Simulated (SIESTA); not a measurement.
Mo2C:

```
Mo C
1.0
     3.05605    0.00000    0.00000
    -1.52802    2.64662    0.00000
     0.00000    0.00000    4.63896
Mo C
2 1
Cartesian
  1.5280 0.8822 3.4803
  0.0000 1.7644 1.1587
  0.0000 0.0000 2.3195
```

The cell comes from a database or a generator and needn't be the stable form of this composition.

| Item | Value |
| --- | --- |
| Program | SIESTA 5.4.2 |
| Task | single point |
| Functional | PBEsol |
| Potentials or basis | PseudoDojo 0.4 standard (PBEsol files) |
| Basis | DZP (energy shift 0.003 Ry; two zetas on semicore shells) |
| Grid cutoff | 800 Ry |
| Energy shift | 0.003 Ry |
| k mesh | 10 × 10 × 6 |
| Occupations | fermi-dirac, width 0.05 eV |
| Spin | no spin polarisation |

On this cell: pressure -1.9 GPa; largest force 0.347 eV/Å; band gap on the k mesh none (metal or under the smearing width).

The same run follows on a disturbed copy (atoms moved at random, drawn with an rms of 0.05 Å):

```
Mo C
1.0
     3.05605    0.00000    0.00000
    -1.52802    2.64662    0.00000
     0.00000    0.00000    4.63896
Mo C
2 1
Direct
  0.66399 0.32570 0.75906
  0.33366 0.67430 0.24606
  0.01016 0.01320 0.50049
```

Problem. What does the disturbed cell give?

Solution. The energy (extrapolated to zero smearing) moves by +7.3 meV/atom; pressure -4.2 GPa; largest force 0.779 eV/Å; band gap on the k mesh none (metal or under the smearing width).

Forces on the atoms (eV/Å):
```
Mo   0.027  0.476 -0.616
Mo   0.195  0.011  0.487
C   -0.222 -0.487  0.129
```

Stress tensor (GPa, compression positive):
```
-4.63 -0.18 -0.48
-0.18 -5.44  1.29
-0.48  1.29 -2.48
```

Caveats: the basis of atomic orbitals isn't converged, which shifts pressures, moduli and gaps.

Time and hardware: of two timed runs behind this (PBEsol single point; inputs of 3 atoms), the shorter took 2.3 min of wall time and the longer 2.4 min, on one thread of Arm Neoverse V1. Launch command of the longer: `siesta < Mo2C.fdf > Mo2C.out 2>&1`. The hosts were shared, so the times are rough.
